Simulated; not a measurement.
CaSi2:

```
CELL_PARAMETERS angstrom
1.91913 1.10801 5.27851
-1.91913 1.10801 5.27851
0.00000 -2.21602 5.27851
ATOMIC_POSITIONS crystal
Ca 0.00000 0.00000 0.00000
Si 0.19684 0.19684 0.19684
Si 0.80316 0.80316 0.80316
```

The cell is a database's computed one.

- Program: an electronic-structure code
- Task: relaxation of cell and atoms
- Functional: PBEsol
- Potentials or basis: built-in PAW
- Cutoff: 420 eV (not typed: the program's choice for these potentials)
- k mesh: 8 × 8 × 8
- Occupations: fermi-dirac, width 0.05 eV
- Spin: no spin polarisation

At the start: volume 22.45 Å³/atom.

Q: How do energy, volume and symmetry change on relaxing?

A: It ends after 5 steps and the volume is 21.89 Å³/atom (-2.5 %); space group R-3m (No. 166, to 0.05 Å).

Step by step:
| step | energy change (eV) | largest force (eV/Å) | volume (Å³) |
| --- | --- | --- | --- |
| 1 | 0.0000 | 0.0727 | 67.35 |
| 2 | -0.0082 | 0.0900 | 65.27 |
| 3 | -0.0092 | 0.0130 | 65.71 |
| 4 | -0.0092 | 0.0048 | 65.68 |
| 5 | -0.0091 | 0.0047 | 65.68 |

Final structure:
```yaml
crystal:
  lattice:
    - [1.90607, 1.10047, 5.21857]
    - [-1.90607, 1.10047, 5.21857]
    - [0.00000, -2.20094, 5.21857]
  atoms:
    - { symbol: Ca, position: [0.00000, 0.00000, 0.00000] }
    - { symbol: Si, position: [0.19762, 0.19762, 0.19762] }
    - { symbol: Si, position: [0.80238, 0.80238, 0.80238] }
```

Caveat: the plane-wave basis is chosen anew once the cell has moved, so the energies of steps on either side of that aren't comparable; the PAW data sets come from PBE, with cores solved anew for the run's functional, which leaves a small shift of forces and pressure.

The PBEsol cell relaxation behind this (3 atoms in its input) took 4.7 s of wall time on 2 threads of Intel Xeon 6975P-C (Granite Rapids), with a peak memory of 0.41 GiB. The command was `dft run input.yaml --threads 2 --pin off --max-ram 5632MiB --backend cpu --events-out ev --progress --plain --runs-dir out`. The host was shared, so the time is rough. The program was a development build.
